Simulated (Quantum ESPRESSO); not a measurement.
The system is Cu3Pt.

```
Pt Cu
1.0
     3.71000    0.00000    0.00000
     0.00000    3.71000    0.00000
     0.00000    0.00000    3.71000
Pt Cu
1 3
Direct
  0.00000 0.00000 0.00000
  0.50000 0.50000 0.00000
  0.50000 0.00000 0.50000
  0.00000 0.50000 0.50000
```

```yaml
Program: Quantum ESPRESSO 7.5
Task: phonons
Functional: PBEsol
Potentials_or_basis: GBRV 1.5 PBEsol
Cutoff: 762 eV
Density_cutoff: 6095 eV
k_mesh: 5 × 5 × 5
Occupations: cold, width 0.136 eV
Spin: no spin polarisation
Mixing_beta: 0.5
Most_SCF_iterations: 120
SCF_threshold: 8e-10 Ry
```

The cell and the atoms were relaxed first, to 12.34 Å³/atom (a = 3.668 Å, b = 3.668 Å, c = 3.668 Å, α = 90.00°, β = 90.00°, γ = 90.00°), and the response was taken there.

Question: What is the highest optical frequency at the zone centre?

Answer: 242 cm⁻¹, a mode of symmetry T1u (IR).

Optical modes at Γ, degenerate ones joined:
| cm⁻¹ | components | symmetry | active in |
| --- | --- | --- | --- |
| 143 | 3 | T1u | IR |
| 189 | 3 | T2u | silent |
| 242 | 3 | T1u | IR |

Caveat: the k mesh is coarse; the mesh is thin for the phonons of a metal.

A run of the PBEsol phonon calculation behind this needed 54 min on one thread of Intel Xeon at 2.5 GHz (Skylake/Cascade Lake). The host was shared, so the time is rough.
